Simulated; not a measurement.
## Calculated 69Ga nuclear quadrupole resonance for LiGa5O8

Cell: a computed structure from the Materials Project (it need not be an observed phase).

Space group Pmna (No. 53); a = 5.8677, b = 5.7745, c = 8.1897 Å.

| site | Wyckoff | site symmetry | x | y | z |
| --- | --- | --- | --- | --- | --- |
| Li | 2c | 2/m.. | 0.5000 | 0.5000 | 0.0000 |
| Ga3 | 4h | m.. | 0.0000 | 0.7567 | 0.1164 |
| Ga4 | 2b | 2/m.. | 0.0000 | 0.0000 | 0.5000 |
| Ga5 | 4g | .2. | 0.7500 | 0.2695 | 0.2500 |
| O13 | 4h | m.. | 0.0000 | 0.9810 | 0.7432 |
| O14 | 8i | 1 | 0.7377 | 0.2407 | 0.0116 |
| O15 | 4h | m.. | 0.5000 | 0.4910 | 0.2542 |

One atom of each set is listed.

The numbers come from a DFT calculation (r2SCAN, plane waves and PAW, scalar-relativistic, 500 eV cutoff, Γ-centred 4×4×3 k-points, Fermi–Dirac smearing 0.02 eV).

69Ga: I = 3/2, Q = 171.0 mb (year-2017 value). Static lattice, zero field.

Question: Predict the zero-field 69Ga lines of each site.

Answer: For I = 3/2 there is one line, ν = (|C_Q|/2)(1 + η²/3)^½.

```csv
site,atoms,V_zz (10²¹ V/m²),C_Q (MHz),η,line frequencies (MHz)
Ga3,4,2.28,9.43,0.12,4.73
Ga4,2,2.45,10.1,0.72,5.48
Ga5,4,-2.82,-11.7,0.33,5.94
```

Question: And for ⁷¹Ga (I = 3/2, Q = 107.0 mb) on Ga5?

Answer: C_Q scales with Q to -7.30 MHz, with lines at 3.72 MHz.

The run behind this (28 atoms in its input) took 2.6 min of wall time on one thread of Arm Neoverse V1. Launch command: `dft run input.yaml --threads 1 --pin off --max-ram 2560MiB --backend cpu --events-out ev --progress --plain --runs-dir out`. The host was shared, and the program was a development build.
